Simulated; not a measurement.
Input and command of a plane-wave DFT calculation:

```yaml
crystal:
  lattice:
    - [0.0180336512, -3.2815642126, -3.2597818815]
    - [-3.2139478387, -0.0416513585, -3.2000968718]
    - [3.2758417549, 3.1644030997, -6.4204363012]
  atoms:
    - { symbol: Tl, position: [0.0107286791, -0.0159856534, 0.0020093143] }
    - { symbol: Tl, position: [0.4952479362, 0.5108018983, 0.5191937082] }
    - { symbol: Cl, position: [0.7601446961, 0.7614455601, 0.7231346589] }
    - { symbol: Cl, position: [0.2338786886, 0.2437381949, 0.2556623186] }
basis:
  ecutwfc: 420
kpoints:
  mp_grid: { grid: [6, 6, 6] }
hamiltonian:
  xc: pbe
  dispersion: d3bj
scf:
  occupations: { method: gaussian, width: 0.05 }
output:
  forces: true
  stress: true
  eigenvalues: true
  write_density: true
  write_potential: true
  elf: true
  volumetric_format: npy
```

```bash
dft run input.yaml --threads 1 --pin off --max-ram 2560MiB --backend cpu --events-out ev --progress --plain --runs-dir out
```

Processor: Arm Neoverse V1, 1 thread, on a host shared with other jobs.

Question: How long does it run, and how much memory does it take?

Answer: About 40 s on 1 thread of Arm Neoverse V1, on a shared host, peak memory 0.51 GiB. It solves 24 bands at 112 k points (the mesh reduced by the symmetry that the task leaves, which can be less than the crystal's) with about 2649 plane waves, in 6 SCF iterations.
